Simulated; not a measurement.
# Band structure of ZnPt

```
CELL_PARAMETERS angstrom
2.85086 0.00000 0.00000
0.00000 2.85086 0.00000
0.00000 0.00000 3.49456
ATOMIC_POSITIONS crystal
Zn 0.50000 0.50000 0.50000
Pt 0.00000 0.00000 0.00000
```

Atoms are numbered in the order listed.

The cell is the one relaxed in the Materials Project (mp-894), not relaxed further here; entries there can be hypothetical.

Spin–orbit coupling is left out, though it moves levels of the heavy atoms by tenths of an eV or more.

The calculation used DFT, r2SCAN, all-electron LAPW, scalar-relativistic.

Settings: a Γ-centred 12×12×9 k mesh, Fermi–Dirac smearing of 0.05 eV, basis error target 0.5 meV/atom, no spin polarisation.

Points in fractions of the reciprocal vectors of this cell: Γ (0, 0, 0), X (0, 0.5, 0), M (0.5, 0.5, 0), Z (0, 0, 0.5), R (0, 0.5, 0.5), A (0.5, 0.5, 0.5). The path joins them by straight lines in the order Γ–X–M–Γ–Z–R–A–Z–X; legs that retrace an earlier one aren't tabulated. Energies are in eV from the Fermi level.

Task: List the levels at M between -8 and 6 eV.

Result: -7.89 (×2), -6.71, -5.33, -2.78, -2.75 (×2), -0.37 (×2), 0.25, 5.46.

Task: List the levels at A between -8 and 6 eV.

Result: -7.69, -7.50 (×2), -6.91, -6.71, -5.99, -5.39 (×2), -1.39, 0.26, 3.27, 5.35 (×2), 5.78.

Task: List the levels at Γ between -8 and 6 eV.

Result: -7.22 (×2), -6.98, -4.82, -4.22, -1.62 (×2), -1.06, 2.63.

Task: What is the band gap?

Result: none: bands cross the Fermi level, a metal.

Run time: the run behind this (2 atoms in its input) took 98 s of wall time on one thread of Arm Neoverse V1, with a peak memory of 0.79 GiB. The command was `dft run input.yaml --threads 1 --pin off --max-ram 2048MiB --backend cpu --events-out ev --progress --plain --runs-dir out`. The host was shared, so the time is rough. The program was a development build.
